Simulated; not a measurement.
A plane-wave DFT run (scalar-relativistic PAW potentials unless the input names others): input and command.

```yaml
crystal:
  lattice:
    - [5.0571567592, 0.0, 0.0]
    - [0.0, 6.2198518082, 0.0]
    - [0.0, 0.0, 3.8142080093]
  atoms:
    - { symbol: Cu, position: [0.0, 0.0, 0.0] }
    - { symbol: Cu, position: [0.5, 0.5, 0.5] }
    - { symbol: Se, position: [0.8123397585, 0.6145570939, 0.0] }
    - { symbol: Se, position: [0.1876602415, 0.3854429061, 0.0] }
    - { symbol: Se, position: [0.3123397585, 0.8854429061, 0.5] }
    - { symbol: Se, position: [0.6876602415, 0.1145570939, 0.5] }
basis:
  ecutwfc: 420
kpoints:
  mp_grid: { grid: [8, 6, 10] }
hamiltonian:
  xc: pbe
scf:
  occupations: { method: fixed }
  max_iter: 75
output:
  forces: true
  eigenvalues: true
  stress: true
```

```bash
dft run input.yaml --threads 1 --pin off --max-ram 2560MiB --backend cpu --events-out ev --progress --plain --runs-dir out
```

Abridged log:
```
Basis set: ecut = 420 eV, 2361 PW (Γ), exchange–correlation on 72×90×54 points (8 copies of the dense FFT grid, shifted against one another)
Bands: 62, of which v1, the nominal top of the filled ones, is band 51 counted from 1 (50 counted from 0)
Symmetry: 8 space group operations
k-points: 120 of 480
SCF iter   1: F=—  HF=-35126.735573 eV  |F-HF|=—  |Δ(HF+E_count)|=         —  Δρ=5.12e-3  dr2=2.49e-2  ethr=1.77e-3  ⟨swp⟩=4.2  Hψ=22530  notcnv=0  defer=979
SCF iter   2: F=—  HF=-35126.735531 eV  |F-HF|=—  |Δ(HF+E_count)|=   4.21e-5  Δρ=4.86e-3  dr2=1.66e-2  ethr=2.45e-5  ⟨swp⟩=2.2  Hψ=11689  notcnv=0  defer=1026
SCF iter   3: F=—  HF=-35126.732016 eV  |F-HF|=—  |Δ(HF+E_count)|=   3.51e-3  Δρ=1.79e-3  dr2=3.22e-3  ethr=1.63e-5  ⟨swp⟩=2.2  Hψ=9014  notcnv=0  defer=1024
SCF iter   4: F=—  HF=-35126.731563 eV  |F-HF|=—  |Δ(HF+E_count)|=   4.54e-4  Δρ=3.45e-4  dr2=1.29e-4  ethr=3.16e-6  ⟨swp⟩=2.1  Hψ=8301  notcnv=0  defer=1025
SCF iter   5: F=—  HF=-35126.731604 eV  |F-HF|=—  |Δ(HF+E_count)|=   4.12e-5  Δρ=1.70e-4  dr2=2.97e-5  ethr=1.26e-7  ⟨swp⟩=2.1  Hψ=11021  notcnv=0  defer=617
SCF iter   6: F=—  HF=-35126.731615 eV  |F-HF|=—  |Δ(HF+E_count)|=   1.09e-5  Δρ=8.89e-5  dr2=7.21e-6  ethr=2.91e-8  ⟨swp⟩=2.0  Hψ=11502  notcnv=0  defer=616
SCF iter   7: F=—  HF=-35126.731613 eV  |F-HF|=—  |Δ(HF+E_count)|=   1.10e-6  Δρ=2.20e-5  dr2=5.56e-7  ethr=7.07e-9  ⟨swp⟩=2.0  Hψ=9958  notcnv=0  defer=616
SCF iter   8: F=—  HF=-35126.731613 eV  |F-HF|=—  |Δ(HF+E_count)|=   1.30e-7  Δρ=1.87e-5  dr2=3.15e-7  ethr=9.80e-11  ⟨swp⟩=10.3  Hψ=39314  notcnv=0
SCF iter   9: F=-35126.731613 eV  HF=-35126.731613 eV  |F-HF|=2.76e-9  |Δ(HF+E_count)|=   1.14e-8  Δρ=2.21e-6  dr2=4.04e-9  ethr=1.00e-12  ⟨swp⟩=5.3  Hψ=48092  notcnv=0
SCF 1 converged in 9 iterations: F = -35126.731613 eV  dr2 = 4.04e-9
SCF converged after 9 iterations
Free energy (F): -35126.731613 eV
Harris-Foulkes:  -35126.731613 eV  (|F-HF|=2.76e-9)
Internal energy: -35126.731613 eV  (E = F + TS)
E sigma→0 (E₀):  -35126.731613 eV
Fermi energy:    11.317900 eV
--- Forces (eV/Å), atoms counted from 1 ---
  atom   1  Cu     0.00000000     0.00000000     0.00000000
  atom   2  Cu     0.00000000     0.00000000     0.00000000
  atom   3  Se    -0.23626491     0.25314262     0.00000000
  atom   4  Se     0.23626491    -0.25314262     0.00000000
  atom   5  Se    -0.23626491    -0.25314262     0.00000000
  atom   6  Se     0.23626491     0.25314262     0.00000000
--- Stress (GPa, compression-positive) ---
        0.980425       0.000000       0.000000
        0.000000       0.176989       0.000000
        0.000000       0.000000       1.520607
  P = ⅓ Tr σ = 0.8927 GPa (8.927 kbar)
```

Question: What is wrong with this input?

Answer: The fault is fixed occupations on a metal: they fill the same number of bands at every k-point, while the true filling differs from point to point (scf.occupations: {"method": "gaussian", "width": 0.1} → {"method": "fixed"}, the first being the value of the sound run). Setting it back cures it. The log, from which this was withheld above, says: «WARN: a fill by count may have filled part of one level: at k-index 47 the highest filled band, 9.981269 eV, and the lowest empty band, 9.981269 eV, stand 0.000e0 eV apart, within the solve's uncertainty, 3.162e-4 eV. If they are one level, whatever splits it, however little, can move the result. A smearing (`scf.occupations.method` with a `width`) well over the split that the run's distortions make …» The run converged all the same, with an energy at zero smearing 76.20 meV/atom above the reference's, pressure 0.89 GPa, largest force 0.346 eV/Å, no gap on the mesh, so convergence alone doesn't show that an input is right. A reference run from the same start on usual settings converged with pressure -0.01 GPa, largest force 0.003 eV/Å, no gap on the mesh.

The run took 83 s on 1 thread of Arm Neoverse V1, on a shared host, peak memory 0.78 GiB.